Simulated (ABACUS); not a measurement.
Wanted: the native input for an ABACUS 3.10.1 run.

| Quantity | Value |
| --- | --- |
| Task | single point |
| Functional | PBE |
| Potentials or basis | PseudoDojo NC SR 0.4.1 PBE standard |
| Cutoff | 1361 eV |
| Density cutoff | 5442 eV |
| Basis | DZP LCAO (the cutoffs set its grid) |
| k mesh | 9 × 9 × 9 |
| Occupations | fermi-dirac, width 0.05 eV |
| Spin | no spin polarisation |
| Orbital files | Zr Zr_confined-atom_8au_3s2p2d1f.orb, S S_confined-atom_7au_2s2p1d.orb |
| Radial cutoff of the potentials (pseudo_rcut) | 10 bohr |
| SCF threshold on the density | 1e-07 |
| Max SCF steps | 100 |
| Eigensolver | genelpa |
| Mixing | broyden |
| Mixing share | 0.7 |
| Symmetry key | 1 |
| Bands | 13 |

The system is ZrS.

```
Zr S
1.0
     0.00000    2.62500    2.62500
     2.62500    0.00000    2.62500
     2.62500    2.62500    0.00000
Zr S
1 1
Direct
  0.00000 0.00000 0.00000
  0.50000 0.50000 0.50000
```

The input as run:

INPUT

```
INPUT_PARAMETERS
suffix              ZrS
calculation         scf
basis_type          lcao
pseudo_dir          ./
orbital_dir         ./
symmetry            1
dft_functional      pbe
ecutwfc             100
pseudo_rcut         10
nspin               1
nbands              13
ks_solver           genelpa
smearing_method     fd
smearing_sigma      0.00367493
scf_thr             1e-07
scf_nmax            100
mixing_type         broyden
mixing_beta         0.7
cal_force           1
cal_stress          1
out_mul             1
```

STRU

```
ATOMIC_SPECIES
Zr 91.2240 Zr.upf
S 32.0600 S.upf

NUMERICAL_ORBITAL
Zr_confined-atom_8au_3s2p2d1f.orb
S_confined-atom_7au_2s2p1d.orb

LATTICE_CONSTANT
1.8897261246

LATTICE_VECTORS
0.0000000000 2.6250000000 2.6250000000
2.6250000000 0.0000000000 2.6250000000
2.6250000000 2.6250000000 0.0000000000

ATOMIC_POSITIONS
Direct

Zr
0.0
1
0.0000000000 0.0000000000 0.0000000000 1 1 1

S
0.0
1
0.5000000000 0.5000000000 0.5000000000 1 1 1
```

KPT

```
K_POINTS
0
Gamma
9 9 9 0 0 0
```

Potentials or basis: PseudoDojo NC SR 0.4.1 PBE standard, DZP LCAO (the cutoffs set its grid).

The run is started by

```console
$ OMP_NUM_THREADS=1 mpirun -np 4 abacus > log
```

Results of the run:

| Quantity | Value |
| --- | --- |
| Pressure | -0.8 GPa |
| Band gap on the k mesh | none (metal or under the smearing width) |
| Mulliken charges | Zr +0.29; S -0.29 e |

Caveat: the atomic orbitals were generated for these runs and aren't a published set; Mulliken charges move with the basis; the basis of atomic orbitals isn't converged, which shifts pressures, moduli and gaps.

Run time: 5.2 s on 4 MPI ranks on Intel(R) Xeon(R) Platinum 8488C (Sapphire Rapids), with other jobs on the host, peak memory 0.44 GiB a rank.
